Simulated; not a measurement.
## MnSe under changes of volume

One of the cells (24.642 Å³/atom); the others are scaled copies at fixed shape and fractional positions:

```
Se Mn
1.0
     0.00000    2.91000    2.91000
     2.91000    0.00000    2.91000
     2.91000    2.91000    0.00000
Se Mn
1 1
Direct
  0.75000 0.75000 0.75000
  0.00000 0.00000 0.00000
```

| Quantity | Value |
| --- | --- |
| Program | unnamed code |
| Functional | PBE |
| Potentials or basis | built-in PAW |
| Cutoff | 420 eV (not typed: the program's choice for these potentials) |
| k mesh | 8 × 8 × 8 |
| Occupations | fermi-dirac, width 0.05 eV |
| Spin | collinear spin, ferromagnetic start |
| Starting moments | [0.0, 4.0] μB |

```csv
volume (Å³/atom),energy over the lowest point (meV/atom),pressure (GPa),moment (μB per cell)
23.164,52.28,5.8,4.74
23.656,35.66,4.8,4.81
24.149,?,?,?
24.642,12.34,2.6,4.89
25.135,5.74,1.6,4.92
25.628,1.59,0.8,4.95
26.121,0.00,-0.1,4.98
```

**Question.** What does the run at 24.149 Å³/atom give?

**Answer.** Energy over the lowest point 22.18 meV/atom; pressure 3.7 GPa; moment 4.86 μB per cell.

Worked out: A Birch-Murnaghan fit of order 3 (a polynomial in V^(-2/3)) to the other rows has its minimum at 26.19 Å³/atom, just outside them, with B0 = V·E''(V) = 40 GPa and B' = 3.5. It gives 22.38 meV/atom at 24.149 Å³/atom, against the run's 22.18, and -dE/dV = 3.7 GPa, against 3.7. A parabola through the other rows of the moment, of slope 0.0905 μB per Å³/atom there, gives 4.85 μB, against the run's 4.86.

Energies are extrapolated to zero smearing.

Caveats: a cell with one magnetic atom can't hold antiferromagnetic order, which such compounds often take.

Timing: 7 timed runs behind this (PBE single point; inputs of 2 atoms) took 5.4 to 8.7 s of wall time each (median 6.5 s), on one thread of Intel Xeon at 2.3 GHz. Launch command: `dft run input.yaml --threads 1 --pin off --max-ram 3584MiB --backend cpu --events-out ev --progress --plain --runs-dir out`. The hosts were shared, so the times are rough. The program was a development build.
